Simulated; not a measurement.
How far is PAW off for CSO?

```yaml
crystal:
  lattice:
    - [2.60072, -3.62786, 0.00000]
    - [2.60072, 3.62786, 0.00000]
    - [-0.93099, 0.00000, 4.14162]
  atoms:
    - { symbol: C, position: [0.58039, 0.58039, 0.24835] }
    - { symbol: S, position: [0.31168, 0.31168, 0.99850] }
    - { symbol: O, position: [0.78374, 0.78374, 0.43643] }
```

Atoms are numbered in the order listed.

The cell is the one relaxed in the Materials Project (mp-634755), not relaxed further here; entries there can be hypothetical.

Levels of theory: DFT, r2SCAN, PAW with the program's default frozen-core files, scalar-relativistic; DFT, r2SCAN, all-electron PAW with datasets made for the crystal, scalar-relativistic.

For PAW: a Γ-centred 7×7×7 k mesh, Fermi–Dirac smearing of 0.03 eV, cutoff 500 eV, no spin polarisation; the PAW files were made with PBE, and the program remakes their frozen cores for this functional. The crystal-made all-electron datasets (AE datasets) take a cutoff of 940 eV at this cell. The runs share mesh, smearing and spin set-up. Plane-wave (PAW) pressures include the program's estimate of the Pulay term.

Stress and pressure are positive in compression.

Levels count from the top of the valence band.

```csv
quantity,PAW,AE datasets
pressure (GPa),?,?
stress xx (GPa),-2.46,-2.56
stress yy (GPa),-0.43,-0.43
stress zz (GPa),-2.10,-2.18
stress xz (GPa),?,-2.26
"force on C1, x (eV/Å)",1.135,1.132
"force on S2, x (eV/Å)",0.116,0.143
"force on O3, x (eV/Å)",-1.251,-1.274
band gap (eV),5.358,5.355
highest filled level at Γ (eV),-0.070,-0.070
lowest empty level at Γ (eV),5.392,5.390
highest filled level at A (eV),-0.024,-0.024
lowest empty level at A (eV),5.644,5.642
```

Question: Give the missing entry: row "pressure (GPa)", column "AE datasets".

Answer: -1.72.

Question: Fill in "PAW" for the row "pressure (GPa)".

Answer: -1.66.

Question: Give the missing entry: row "stress xz (GPa)", column "PAW".

Answer: -2.17.

Cost: of two timed runs behind this (inputs of 3 atoms), the shorter took 99 s of wall time and the longer 4.9 min, on one thread of Intel Xeon Platinum 8259CL (Skylake/Cascade Lake). Launch command: `dft run input.yaml --threads 1 --pin off --max-ram 4096MiB --backend cpu --events-out ev --progress --plain --runs-dir out`. The hosts were shared, and the program was a development build.
